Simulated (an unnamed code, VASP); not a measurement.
# GaAs in VASP and in the unnamed code

INCAR

```
SYSTEM = GaAs
  PREC = Accurate
  ENCUT = 520
  EDIFF = 1E-7
  ISMEAR = 0
  SIGMA = 0.028999999999999998
  LREAL = .False.
  LASPH = .True.
  NELM = 80
  ALGO = Normal
  ISIF = 2
  LWAVE = .False.
  LCHARG = .True.
  GGA = PE
  LELF = .True.
  LVHAR = .True.
  NBANDS = 26
```

Contents of KPOINTS:

```
regular mesh
0
Gamma
  8 8 4
  0 0 0
```

The input POSCAR:

```
GaAs
1.0
    3.9935904432      0.0000000000      0.0000000000
   -1.9967952216      3.4585507761      0.0000000000
    0.0000000000      0.0000000000      6.5861091900
As Ga
2 2
Direct
    0.6666666667      0.3333333333      0.8740159000
    0.3333333333      0.6666666667      0.3740159000
    0.6666666667      0.3333333333      0.4999841000
    0.3333333333      0.6666666667      0.9999841000
```

Contents of input.yaml:

```yaml
crystal:
  lattice:
    - [3.9935904432, 0.0, 0.0]
    - [-1.9967952216, 3.4585507761, 0.0]
    - [0.0, 0.0, 6.58610919]
  atoms:
    - { symbol: As, position: [0.6666666667, 0.3333333333, 0.8740159] }
    - { symbol: As, position: [0.3333333333, 0.6666666667, 0.3740159] }
    - { symbol: Ga, position: [0.6666666667, 0.3333333333, 0.4999841] }
    - { symbol: Ga, position: [0.3333333333, 0.6666666667, 0.9999841] }
hamiltonian:
  xc: pbe
  pseudopotentials: { kind: paw }
kpoints:
  mp_grid: { grid: [8, 8, 4] }
scf:
  occupations: { method: gaussian, width: 0.029 }
output:
  forces: true
  stress: true
  eigenvalues: true
```

Measurements of this composition are mostly on another form, of space group No. 216.

Alike in both runs: task single point; functional PBE; k mesh 8 × 8 × 4; occupations gaussian, width 0.029 eV; no spin polarisation.

|  | VASP | unnamed code |
| --- | --- | --- |
| version | VASP 6.6.1 | unnamed code |
| potentials or method | VASP PAW PBE potentials, release 64 (As, Ga_d) | unnamed-code PAW |
| plane-wave cutoff (eV) | 520 | 420 |
| valence electrons in the cell | 36 | 56 |

```tsv
	VASP	unnamed code	unnamed code less VASP
gap on the k mesh at the Fermi level (eV)	0.47	0.47	-0.004
least direct gap on the mesh (eV)	0.47	0.47	-0.004
pressure (GPa)	2.9	2.7	-0.19
largest component of the traceless stress (GPa)	0.07	0.08	+0.005
rms of the force components (eV/Å)	0.009	0.008	-0.0005
```

Atom by atom the forces differ by 0.000 eV/Å (rms over components). The two sets of potentials don't hold the same shells in valence.

A k mesh can miss the band edges. Expect the measured gap to be larger: semilocal functionals such as PBE lack the derivative discontinuity.

Cost of the runs:

|  | VASP | unnamed code |
| --- | --- | --- |
| wall time | not given | 7 s |
| run on | 1 core | 2 threads |
| processor | AMD EPYC 7R43 (Zen 3) | Intel Xeon at 2.5 GHz (Skylake/Cascade Lake) |
| launch command | `mpirun -np 1 vasp_std > vasp.out` | `dft run input.yaml --threads 2 --pin off --max-ram 5632MiB --backend cpu --events-out ev --progress --plain --runs-dir out` |

Each run was timed once on a shared host, so it is rough. A run may also have computed things that aren't shown. The unnamed code was a development build. These times show the scale of the cost.
